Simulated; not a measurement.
**Y2SeO2: energy from the work of forces and stress**

```yaml
crystal:
  lattice:
    - [3.83060, 0.00000, 0.00000]
    - [-1.91530, 3.31740, 0.00000]
    - [0.00000, 0.00000, 6.79950]
  atoms:
    - { symbol: Y, position: [0.33333, 0.66667, 0.29101] }
    - { symbol: Y, position: [0.66667, 0.33333, 0.70899] }
    - { symbol: Se, position: [0.00000, 0.00000, 0.00000] }
    - { symbol: O, position: [0.33333, 0.66667, 0.62565] }
    - { symbol: O, position: [0.66667, 0.33333, 0.37435] }
```

Computed with DFT PBE, scalar-relativistic, plane waves, PAW.

Settings: cutoff 420 eV, Γ-centred mesh 9×9×4 on the computed 5-atom cell, Gaussian smearing of 0.02 eV; no spin polarisation.

At the start the stress (GPa, compression positive, xx yy zz yz xz xy) is 1.42 1.42 1.65 0.00 0.00 0.00 and the forces (eV/Å) are Y1 (0.00, 0.00, -0.03); Y2 (0.00, 0.00, 0.03); Se3 (0.00, 0.00, 0.00); O4 (0.00, 0.00, 0.04); O5 (0.00, 0.00, -0.04). Each variant moves atoms by u and then strains the cell by ε, so an atom ends at (r + u)(1 + ε); shears are tensor components, each standing twice in ε. The starting volume is 86.41 Å³.

Variant 1: strain (xx yy zz yz xz xy, %) 1.92 1.92 10.92 0.00 0.00 0.00, moves (Å) Y1 (0.000, 0.000, 0.037); Y2 (0.000, 0.000, -0.037); O4 (0.000, 0.000, -0.029); O5 (0.000, 0.000, 0.029). There the stress is -7.95 -7.95 -15.87 0.00 0.00 0.00 GPa and the forces (eV/Å) are Y1 (0.00, 0.00, 0.04); Y2 (0.00, 0.00, -0.04); Se3 (0.00, 0.00, 0.00); O4 (0.00, 0.00, 0.09); O5 (0.00, 0.00, -0.09).

Variant 2: strain (xx yy zz yz xz xy, %) -0.73 -0.73 -2.23 0.00 0.00 0.00, moves (Å) Y1 (0.000, 0.000, 0.146); Y2 (0.000, 0.000, -0.146); O4 (0.000, 0.000, 0.061); O5 (0.000, 0.000, -0.061). There the stress is 10.09 10.09 12.42 0.00 0.00 0.00 GPa and the forces (eV/Å) are Y1 (0.00, 0.00, -3.96); Y2 (0.00, 0.00, 3.96); Se3 (0.00, 0.00, 0.00); O4 (0.00, 0.00, -0.58); O5 (0.00, 0.00, 0.58).

Variant 3: strain (xx yy zz yz xz xy, %) 3.42 3.42 4.92 0.00 0.00 0.00, moves (Å) Y1 (0.000, 0.000, 0.054); Y2 (0.000, 0.000, -0.054); O4 (0.000, 0.000, 0.078); O5 (0.000, 0.000, -0.078). There the stress is -8.25 -8.25 -10.16 0.00 0.00 0.00 GPa and the forces (eV/Å) are Y1 (0.00, 0.00, -0.73); Y2 (0.00, 0.00, 0.73); Se3 (0.00, 0.00, 0.00); O4 (0.00, 0.00, -1.03); O5 (0.00, 0.00, 1.03).

Variant 4: strain (xx yy zz yz xz xy, %) -3.46 -3.46 -4.96 0.00 0.00 0.00, moves (Å) Y1 (0.000, 0.000, -0.186); Y2 (0.000, 0.000, 0.186); O4 (0.000, 0.000, -0.147); O5 (0.000, 0.000, 0.147). There the stress is 17.69 17.69 18.95 0.00 0.00 0.00 GPa and the forces (eV/Å) are Y1 (0.00, 0.00, 4.12); Y2 (0.00, 0.00, -4.12); Se3 (0.00, 0.00, 0.00); O4 (0.00, 0.00, 2.72); O5 (0.00, 0.00, -2.72).

Problem. Estimate each change of free energy from forces and stresses by the trapezoid rule along the path (r + tu)(1 + tε), t from 0 to 1, and compare with the computed change.

Solution. The derivative of the energy along the path is −F·u(1 + tε) for the atoms and −V σ(1 + tε)⁻¹ : ε for the cell, with F, σ and V taken at t (σ positive in compression; 1 eV/Å³ = 160.2 GPa). Averaging t = 0 and t = 1 gives, in meV per atom:
| variant | work on atoms | work on cell | sum | computed |
| --- | --- | --- | --- | --- |
| 1 | 0.6 | 103.0 | 103.6 | 117.0 |
| 2 | 120.1 | 25.5 | 145.6 | 142.9 |
| 3 | 24.9 | 52.2 | 77.1 | 82.7 |
| 4 | 221.7 | 117.6 | 339.4 | 326.8 |

The rule is exact for a quadratic energy surface and overshoots a term ct³ by c/2, so the difference between the last two columns measures the net anharmonic part along the path (terms of opposite sign can cancel, and the finite basis adds a little): 2 to 11 % here.

Run times: 5 timed runs behind this (PBE single point; inputs of 5 atoms) needed 4.7 to 6 s of wall time each (median 5.3 s), on one thread (processor not recorded). The program was a development build.
